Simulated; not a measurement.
The system is InGaP2.

```
In Ga P
1.0
     2.02737    1.17050    6.63434
    -2.02737    1.17050    6.63434
     0.00000   -2.34101    6.63434
In Ga P
1 1 2
Direct
  0.49975 0.49975 0.49975
  0.99978 0.99978 0.99978
  0.37004 0.37004 0.37004
  0.88043 0.88043 0.88043
```

The cell comes from a database or a generator and needn't be the stable form of this composition.

Base run:

```yaml
Program: an electronic-structure code
Functional: HSE06
Potentials_or_basis: built-in PAW
Cutoff: "420 eV (not typed: the program's choice for these potentials)"
k_mesh: 6 × 6 × 6
Occupations: fermi-dirac, width 0.05 eV
Spin: no spin polarisation
```

Its results: band gap on the k mesh 1.34 eV, direct; pressure -1.9 GPa; largest force 0.094 eV/Å.

Task: The run is repeated on the same cell with these changes: functional from HSE06 to PBE0. What comes out?

Result: Band gap on the k mesh 1.94 eV, direct; pressure -2.1 GPa; largest force 0.097 eV/Å.

Caveats: spin-orbit coupling is left out, which moves the levels of the heavy elements; the PAW data sets come from PBE, with cores solved anew for the run's functional, which leaves a small shift of forces and pressure; the thresholds are loose for stress.

Wall-clock times with 4 atoms in the input: PBE0 band structure, 3 min; HSE06 band structure, 3.1 min. They ran on one NVIDIA H100 GPU, with 2 threads of AMD EPYC 7R13 (Zen 3). The times give a sense of scale, and aren't a controlled comparison. The hosts were shared, so the times are rough. The program was a development build.
